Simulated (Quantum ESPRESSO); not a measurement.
# ZrSiO4 (Zircon) (I4_1/amd) in Quantum ESPRESSO: equation of state

Aim: energy against volume of ZrSiO4 (Zircon) in PBE, for its equilibrium volume and stiffness.

Program: Quantum ESPRESSO 7.5. These are calculated values, not measurements. Logs are shortened: lines on timing, memory, paths and dates and some standing lists are left out, and cuts for length are marked.

### 1 The structure

The structure is tetragonal, space group I4_1/amd (No. 141). Conventional cell: a = 6.607 Å, b = 6.607 Å, c = 5.982 Å, α = 90.00°, β = 90.00°, γ = 90.00°. Zr (site symmetry -4m2) has 8 O at 2.13 to 2.27 Å as nearest neighbours. Si (site symmetry -4m2) has 4 O at 1.62 Å as nearest neighbours. O (site symmetry m) has 1 Si at 1.62 Å as nearest neighbours.

### 2 Single point, PBE, 10.23 Å³/atom

File pw.in:

```
&CONTROL
  calculation = 'scf'
  prefix = 'pwscf'
  outdir = './tmp'
  pseudo_dir = './pseudo'
  tprnfor = .true.
  tstress = .true.
  disk_io = 'nowf'
/
&SYSTEM
  ibrav = 0
  nat = 12
  ntyp = 3
  ecutwfc = 55
  ecutrho = 440
  nbnd = 52
  occupations = 'smearing'
  smearing = 'fd'
  degauss = 0.00367493
/
&ELECTRONS
  conv_thr = 2.4d-09
  electron_maxstep = 120
  mixing_beta = 0.5
/
ATOMIC_SPECIES
Zr    91.2240 Zr_pbe_v1.uspp.F.UPF
Si    28.0850 Si.pbe-n-rrkjus_psl.1.0.0.UPF
O     15.9990 O.pbe-n-kjpaw_psl.0.1.UPF
CELL_PARAMETERS angstrom
  -3.2360627101    3.2360627101    2.9299420512
   3.2360627101   -3.2360627101    2.9299420512
   3.2360627101    3.2360627101   -2.9299420512
ATOMIC_POSITIONS crystal
Zr     0.0000000000    0.0000000000    0.0000000000
Zr     0.7500000000    0.2500000000    0.5000000000
Si     0.5000000000    0.5000000000    0.0000000000
Si     0.2500000000    0.7500000000    0.5000000000
O      0.6797000000    0.4958000000    0.8161000000
O      0.2458000000    0.9297000000    0.3161000000
O      0.6797000000    0.8636000000    0.1839000000
O      0.6136000000    0.9297000000    0.6839000000
O      0.0703000000    0.3864000000    0.3161000000
O      0.5042000000    0.3203000000    0.1839000000
O      0.0703000000    0.7542000000    0.6839000000
O      0.1364000000    0.3203000000    0.8161000000
K_POINTS automatic
6 6 6 0 0 0
```

Potentials or basis: SSSP 1.3 efficiency PBE.

On the command line:

```bash
> OMP_NUM_THREADS=1 mpirun -n 2 pw.x -nk 2 -in pw.in > pw.out
```

pw.out:

```text
This program is part of the open-source Quantum ESPRESSO suite
     for quantum simulation of materials; please cite
         "P. Giannozzi et al., J. Phys.:Condens. Matter 21 395502 (2009);
         "P. Giannozzi et al., J. Phys.:Condens. Matter 29 465901 (2017);
         "P. Giannozzi et al., J. Chem. Phys. 152 154105 (2020);
     in publications or presentations arising from this work. More details at

     file O.pbe-n-kjpaw_psl.0.1.UPF: wavefunction(s)  2P renormalized
     Message from routine setup:
     using ibrav=0 with symmetry is DISCOURAGED, use correct ibrav instead

     K-points division:     npool     =       2
     Subspace diagonalization in iterative solution of the eigenvalue problem:
     a serial algorithm will be used

     G-vector sticks info
     --------------------
     sticks:   dense  smooth     PW     G-vecs:    dense   smooth      PW
     Sum        3353    1691    529               129173    45715    8075

     Using Slab Decomposition

     bravais-lattice index     =            0
     lattice parameter (alat)  =      10.2688  a.u.
     unit-cell volume          =     828.2272 (a.u.)^3
     number of atoms/cell      =           12
     number of atomic types    =            3
     number of electrons       =        80.00
     number of Kohn-Sham states=           52
     kinetic-energy cutoff     =      55.0000  Ry
     charge density cutoff     =     440.0000  Ry
     scf convergence threshold =      2.4E-09
     mixing beta               =       0.5000
     number of iterations used =            8  plain     mixing
     Exchange-correlation= SLA  PW   PBX  PBC
                           (   1   4   3   4   0   0   0)

     celldm(1)=  10.268843  celldm(2)=   0.000000  celldm(3)=   0.000000
     celldm(4)=   0.000000  celldm(5)=   0.000000  celldm(6)=   0.000000

     crystal axes: (cart. coord. in units of alat)
               a(1) = (  -0.595517   0.595517   0.539183 )
               a(2) = (   0.595517  -0.595517   0.539183 )
               a(3) = (   0.595517   0.595517  -0.539183 )

     reciprocal axes: (cart. coord. in units 2 pi/alat)
               b(1) = (  0.000000  0.839606  0.927329 )
               b(2) = (  0.839606  0.000000  0.927329 )
               b(3) = (  0.839606  0.839606  0.000000 )

     PseudoPot. # 1 for Zr read from file:
     Zr_pbe_v1.uspp.F.UPF
     Pseudo is Ultrasoft + core correction, Zval = 12.0
     Generated by new atomic code, or converted to UPF format
     Using radial grid of  887 points,  6 beta functions with:
                l(1) =   0
                l(2) =   0
                l(3) =   1
                l(4) =   1
                l(5) =   2
                l(6) =   2
     Q(r) pseudized with  6 coefficients,  rinner =    1.200   1.200   1.200
                                                       1.200   1.200

     PseudoPot. # 2 for Si read from file:
     Si.pbe-n-rrkjus_psl.1.0.0.UPF
     Pseudo is Ultrasoft + core correction, Zval =  4.0
     Generated using "atomic" code by A. Dal Corso  v.5.1
     Using radial grid of 1141 points,  6 beta functions with:
                l(1) =   0
                l(2) =   0
                l(3) =   1
                l(4) =   1
                l(5) =   2
                l(6) =   2
     Q(r) pseudized with 0 coefficients

     PseudoPot. # 3 for O  read from file:
     O.pbe-n-kjpaw_psl.0.1.UPF
     Pseudo is Projector augmented-wave + core cor, Zval =  6.0
     Generated using "atomic" code by A. Dal Corso  v.5.0.99 svn rev. 10869
     Shape of augmentation charge: BESSEL
     Using radial grid of 1095 points,  4 beta functions with:
                l(1) =   0
                l(2) =   0
                l(3) =   1
                l(4) =   1
     Q(r) pseudized with 0 coefficients

     atomic species   valence    mass     pseudopotential
     Zr               12.00    91.22400     Zr( 1.00)
     Si                4.00    28.08500     Si( 1.00)
     O                 6.00    15.99900     O ( 1.00)

     16 Sym. Ops., with inversion, found ( 8 have fractional translation)

   Cartesian axes

     site n.     atom                  positions (alat units)
         1        Zr     tau(   1) = (   0.0000000   0.0000000   0.0000000  )
         2        Zr     tau(   2) = (   0.0000000   0.5955172   0.2695916  )
         3        Si     tau(   3) = (   0.0000000   0.0000000   0.5391833  )
         4        Si     tau(   4) = (   0.5955172   0.0000000   0.2695916  )
         5        O      tau(   5) = (   0.3764860   0.5955172   0.1937825  )
         6        O      tau(   6) = (   0.5955172  -0.2190312   0.4633741  )
         7        O      tau(   7) = (   0.2190312  -0.0000000   0.7329657  )
         8        O      tau(   8) = (   0.5955172   0.2190312   0.4633741  )
         9        O      tau(   9) = (   0.3764860  -0.0000000   0.0758092  )
        10        O      tau(  10) = (   0.0000000   0.2190312   0.3454008  )
        11        O      tau(  11) = (   0.8145484   0.0000000   0.0758092  )
        12        O      tau(  12) = (   0.5955172   0.3764860  -0.1937825  )

     number of k points=    30  Fermi-Dirac smearing, width (Ry)=  0.0037
                       cart. coord. in units 2pi/alat
        k(    1) = (   0.0000000   0.0000000   0.0000000), wk =   0.0092593
        k(    2) = (   0.1399344   0.1399344   0.0000000), wk =   0.0370370
        k(    3) = (   0.2798688   0.2798688   0.0000000), wk =   0.0370370
        k(    4) = (  -0.4198032  -0.4198032   0.0000000), wk =   0.0185185
        k(    5) = (   0.1399344   0.0000000   0.1545548), wk =   0.0740741
        k(    6) = (   0.2798688   0.1399344   0.1545548), wk =   0.1481481
[... 22 lines left out ...]
        k(   29) = (  -0.6996720  -0.1399344  -0.0000000), wk =   0.0370370
        k(   30) = (  -0.8396063  -0.8396063  -0.9273285), wk =   0.0092593

     Dense  grid:   129173 G-vectors     FFT dimensions: (  72,  72,  72)

     Smooth grid:    45715 G-vectors     FFT dimensions: (  60,  60,  50)

     Check: negative core charge=   -0.000001

     Initial potential from superposition of free atoms

     starting charge      79.9946, renormalised to      80.0000

     negative rho (up, down):  1.216E-01 0.000E+00
     Starting wfcs are   66 randomized atomic wfcs
     Checking if some PAW data can be deallocated...

     Self-consistent Calculation

     iteration #  1     ecut=    55.00 Ry     beta= 0.50
     Davidson diagonalization with overlap
     ethr =  1.00E-02,  avg # of iterations =  2.2

     negative rho (up, down):  1.260E-01 0.000E+00

     total energy              =    -554.81417005 Ry
     estimated scf accuracy    <       3.52934204 Ry

     iteration #  2     ecut=    55.00 Ry     beta= 0.50
     Davidson diagonalization with overlap
     ethr =  4.41E-03,  avg # of iterations =  2.0
[... 78 lines left out ...]
     iteration # 11     ecut=    55.00 Ry     beta= 0.50
     Davidson diagonalization with overlap
     ethr =  5.61E-12,  avg # of iterations =  2.2

     negative rho (up, down):  1.318E-01 0.000E+00

     End of self-consistent calculation

          k = 0.0000 0.0000 0.0000 (  5729 PWs)   bands (ev):

   -38.2210 -38.1811 -16.6682 -16.6682 -16.5154 -16.4455 -16.2860 -16.2860
   -10.3744  -9.4193  -8.4229  -8.1533  -7.8366  -7.8366  -7.5404  -7.5404
     1.4286   3.0040   3.1549   3.4525   3.4525   4.2490   4.5962   4.7166
     5.7830   5.8476   5.8583   5.8583   6.5331   6.5331   7.3160   7.3160
     8.0944   8.0944   8.1224   8.3588   8.3745   8.4811   8.4811   8.9820
    14.3218  14.6840  14.8593  14.8593  15.8087  15.9577  16.0931  16.1717
    16.1717  16.7738  18.1152  19.0437
[... 83 lines left out ...]
   -38.2060 -38.1961 -16.7033 -16.6421 -16.5343 -16.4488 -16.3237 -16.2718
    -9.4610  -9.3864  -8.6659  -8.2068  -8.0074  -7.9318  -7.9316  -7.8800
     2.2975   3.4411   3.5380   3.9580   4.2274   4.4495   4.8052   5.1004
     5.1288   5.4661   5.9396   6.1644   6.3262   6.6589   6.8341   6.9802
     7.2879   7.3235   7.3669   7.6438   7.9893   8.2887   8.3386   8.4987
    14.1151  14.3496  15.3044  15.3176  15.7052  15.8858  16.6171  16.8934
    17.4017  18.1011  18.7071  18.9802

          k = 0.1399-0.1399 0.3091 (  5710 PWs)   bands (ev):

   -38.2160 -38.1861 -16.6948 -16.6540 -16.5018 -16.4837 -16.3073 -16.2656
    -9.8964  -9.3289  -8.5346  -8.4595  -7.8967  -7.8931  -7.6583  -7.6192
     2.1263   2.1942   3.6251   3.7736   3.9784   4.2883   4.9784   5.4909
     5.5389   5.6241   5.7699   6.1231   6.3269   6.4714   6.8014   6.8515
     7.2513   7.7989   7.8119   7.9226   8.1378   8.6038   8.6285   8.8509
    14.2401  14.6205  15.0409  15.1549  15.9381  15.9694  16.4508  16.6820
    16.9824  17.5051  17.7097  18.9114

          k =-0.4198-0.0000-0.4637 (  5718 PWs)   bands (ev):
[... 181 lines left out ...]
   -38.2010 -38.2010 -16.6982 -16.6982 -16.4853 -16.4853 -16.2625 -16.2625
    -9.8632  -9.8632  -8.3385  -8.3385  -7.7275  -7.7275  -7.6594  -7.6594
     1.9985   1.9985   3.9062   3.9062   3.9638   3.9638   5.1688   5.1688
     5.8301   5.8301   6.0475   6.0475   7.0316   7.0316   7.0817   7.0817
     7.3815   7.3815   7.5019   7.5019   7.7897   7.7897   8.2862   8.2862
    14.8883  14.8883  15.3420  15.3420  15.4543  15.4543  16.1535  16.1535
    17.2763  17.2763  18.8711  18.8711

     the Fermi energy is    12.3961 ev

!    total energy              =    -556.02009783 Ry
     estimated scf accuracy    <          1.7E-09 Ry
     smearing contrib. (-TS)   =      -0.00000000 Ry
     internal energy E=F+TS    =    -556.02009783 Ry

     The total energy is F=E-TS. E is the sum of the following terms:
     one-electron contribution =    -106.61770090 Ry
     hartree contribution      =     104.45773957 Ry
     xc contribution           =    -109.29864468 Ry
     ewald contribution        =    -368.53700935 Ry
     one-center paw contrib.   =     -76.02448247 Ry

     convergence has been achieved in  11 iterations

     negative rho (up, down):  1.318E-01 0.000E+00

     Forces acting on atoms (cartesian axes, Ry/au):

     atom    1 type  1   force =     0.00000000   -0.00000000   -0.00000000
     atom    2 type  1   force =     0.00000000    0.00000000    0.00000000
     atom    3 type  2   force =     0.00000000   -0.00000000    0.00000000
     atom    4 type  2   force =    -0.00000000    0.00000000   -0.00000000
     atom    5 type  3   force =    -0.03637768    0.00000000    0.01951763
     atom    6 type  3   force =     0.00000000   -0.03637768    0.01951763
     atom    7 type  3   force =     0.03637768   -0.00000000    0.01951763
     atom    8 type  3   force =     0.00000000    0.03637768    0.01951763
     atom    9 type  3   force =    -0.03637768   -0.00000000   -0.01951763
     atom   10 type  3   force =    -0.00000000    0.03637768   -0.01951763
     atom   11 type  3   force =     0.03637768   -0.00000000   -0.01951763
     atom   12 type  3   force =     0.00000000   -0.03637768   -0.01951763

     Total force =     0.116766     Total SCF correction =     0.000124

     Computing stress (Cartesian axis) and pressure

     negative rho (up, down):  1.318E-01 0.000E+00
          total   stress  (Ry/bohr**3)                   (kbar)     P=      245.22
   0.00158116  -0.00000000  -0.00000000          232.60       -0.00       -0.00
  -0.00000000   0.00158116  -0.00000000           -0.00      232.60       -0.00
  -0.00000000  -0.00000000   0.00183856           -0.00       -0.00      270.46

=------------------------------------------------------------------------------=
   JOB DONE.
=------------------------------------------------------------------------------=
```

Wall time 2.7 min (2 MPI ranks of Arm Neoverse V1, shared host); peak memory 0.76 GiB.

What came out:

- Free energy: -7565.0388 eV
- Pressure: 24.5 GPa
- Largest force: 1.061 eV/Å
- Band gap on the k mesh: 5.06 eV, indirect (least direct gap 5.34 eV)

Caveat: forces of over 1 eV/Å show positions far from the minimum, so gaps and moduli don't describe the material at rest.

### 3 Single point, PBE, 10.45 Å³/atom

Edit pw.in of step 2 so:

```diff
@@ -30,5 +30,5 @@
 CELL_PARAMETERS angstrom
-  -3.2360627101    3.2360627101    2.9299420512
-   3.2360627101   -3.2360627101    2.9299420512
-   3.2360627101    3.2360627101   -2.9299420512
+  -3.2588526350    3.2588526350    2.9505761257
+   3.2588526350   -3.2588526350    2.9505761257
+   3.2588526350    3.2588526350   -2.9505761257
 ATOMIC_POSITIONS crystal
```

Potentials or basis: SSSP 1.3 efficiency PBE.

On the command line:

```bash
> OMP_NUM_THREADS=1 mpirun -n 2 pw.x -nk 2 -in pw.in > pw.out
```

It took 2.7 min on 2 MPI ranks of Arm Neoverse V1, shared host; peak memory 0.78 GiB.

It converged, with:

```yaml
Free_energy: -7565.3882 eV
Pressure: 18.0 GPa
Largest_force: 0.831 eV/Å
Band_gap_on_the_k_mesh: 4.95 eV, indirect (least direct gap 5.21 eV)
```

### 4 Single point, PBE, 10.66 Å³/atom

Edit pw.in of step 3 so:

```diff
@@ -30,5 +30,5 @@
 CELL_PARAMETERS angstrom
-  -3.2588526350    3.2588526350    2.9505761257
-   3.2588526350   -3.2588526350    2.9505761257
-   3.2588526350    3.2588526350   -2.9505761257
+  -3.2813281910    3.2813281910    2.9709255696
+   3.2813281910   -3.2813281910    2.9709255696
+   3.2813281910    3.2813281910   -2.9709255696
 ATOMIC_POSITIONS crystal
```

On the command line:

```bash
> OMP_NUM_THREADS=1 mpirun -n 2 pw.x -nk 2 -in pw.in > pw.out
```

Run time: 2.7 min. Hardware: 2 MPI ranks of Arm Neoverse V1, shared host; peak memory 0.78 GiB.

Results (log left out):

```
Free energy            : -7565.6359 eV
Pressure               : 12.0 GPa
Largest force          : 0.617 eV/Å
Band gap on the k mesh : 4.84 eV, indirect (least direct gap 5.09 eV)
```

### 5 Single point, PBE, 10.88 Å³/atom

Edit pw.in of step 4 so:

```diff
@@ -30,5 +30,5 @@
 CELL_PARAMETERS angstrom
-  -3.2813281910    3.2813281910    2.9709255696
-   3.2813281910   -3.2813281910    2.9709255696
-   3.2813281910    3.2813281910   -2.9709255696
+  -3.3035000000    3.3035000000    2.9910000000
+   3.3035000000   -3.3035000000    2.9910000000
+   3.3035000000    3.3035000000   -2.9910000000
 ATOMIC_POSITIONS crystal
```

On the command line:

```bash
> OMP_NUM_THREADS=1 mpirun -n 2 pw.x -nk 2 -in pw.in > pw.out
```

Run time: 2.8 min. Hardware: 2 MPI ranks of Arm Neoverse V1, shared host; peak memory 0.8 GiB.

Results (log left out):

- Free energy: -7565.7919 eV
- Pressure: 6.7 GPa
- Largest force: 0.417 eV/Å
- Band gap on the k mesh: 4.74 eV, indirect (least direct gap 4.97 eV)

### 6 Single point, PBE, 11.10 Å³/atom

Edit pw.in of step 5 so:

```diff
@@ -30,5 +30,5 @@
 CELL_PARAMETERS angstrom
-  -3.3035000000    3.3035000000    2.9910000000
-   3.3035000000   -3.3035000000    2.9910000000
-   3.3035000000    3.3035000000   -2.9910000000
+  -3.3253781210    3.3253781210    3.0108085243
+   3.3253781210   -3.3253781210    3.0108085243
+   3.3253781210    3.3253781210   -3.0108085243
 ATOMIC_POSITIONS crystal
```

Potentials or basis: SSSP 1.3 efficiency PBE.

On the command line:

```bash
> OMP_NUM_THREADS=1 mpirun -n 2 pw.x -nk 2 -in pw.in > pw.out
```

It took 3 min on 2 MPI ranks of Arm Neoverse V1, shared host; peak memory 0.82 GiB.

It converged, with:

```yaml
Free_energy: -7565.8649 eV
Pressure: 1.9 GPa
Largest_force: 0.233 eV/Å
Band_gap_on_the_k_mesh: 4.64 eV, indirect (least direct gap 4.85 eV)
```

### 7 Single point, PBE, 11.32 Å³/atom

Edit pw.in of step 6 so:

```diff
@@ -30,5 +30,5 @@
 CELL_PARAMETERS angstrom
-  -3.3253781210    3.3253781210    3.0108085243
-   3.3253781210   -3.3253781210    3.0108085243
-   3.3253781210    3.3253781210   -3.0108085243
+  -3.3469720905    3.3469720905    3.0303597768
+   3.3469720905   -3.3469720905    3.0303597768
+   3.3469720905    3.3469720905   -3.0303597768
 ATOMIC_POSITIONS crystal
```

On the command line:

```bash
> OMP_NUM_THREADS=1 mpirun -n 2 pw.x -nk 2 -in pw.in > pw.out
```

Wall time 3.3 min (2 MPI ranks of Arm Neoverse V1, shared host); peak memory 0.82 GiB.

The run converged. Its results:

- Free energy: -7565.8631 eV
- Pressure: -2.5 GPa
- Largest force: 0.076 eV/Å
- Band gap on the k mesh: 4.54 eV, indirect (least direct gap 4.74 eV)

### 8 Single point, PBE, 11.53 Å³/atom

Edit pw.in of step 7 so:

```diff
@@ -30,5 +30,5 @@
 CELL_PARAMETERS angstrom
-  -3.3469720905    3.3469720905    3.0303597768
-   3.3469720905   -3.3469720905    3.0303597768
-   3.3469720905    3.3469720905   -3.0303597768
+  -3.3682909589    3.3682909589    3.0496619519
+   3.3682909589   -3.3682909589    3.0496619519
+   3.3682909589    3.3682909589   -3.0496619519
 ATOMIC_POSITIONS crystal
```

On the command line:

```bash
> OMP_NUM_THREADS=1 mpirun -n 2 pw.x -nk 2 -in pw.in > pw.out
```

Run time: 3.3 min. Hardware: 2 MPI ranks of Arm Neoverse V1, shared host; peak memory 0.86 GiB.

The run converged. Its results:

```
Free energy            : -7565.7936 eV
Pressure               : -6.4 GPa
Largest force          : 0.127 eV/Å
Band gap on the k mesh : 4.44 eV, indirect (least direct gap 4.63 eV)
```

### 9 Equation of state, PBE

Potentials or basis: SSSP 1.3 efficiency PBE.

This step only gathers the single runs of the series.

What came out:

* Equilibrium volume: 11.20 Å³/atom
* Bulk modulus at fixed shape and positions: 225 GPa
* Pressure derivative of the bulk modulus: 4.2

Energy against volume, from the lowest point:
| volume (Å³/atom) | energy (meV/atom) |
| --- | --- |
| 10.228 | 68.84 |
| 10.445 | 39.73 |
| 10.663 | 19.08 |
| 10.880 | 6.09 |
| 11.098 | 0.00 |
| 11.316 | 0.15 |
| 11.533 | 5.95 |

Caveat: the cell was scaled at fixed shape and fractional positions, which overstates the stiffness of a crystal with free parameters, most of all of layers and chains.
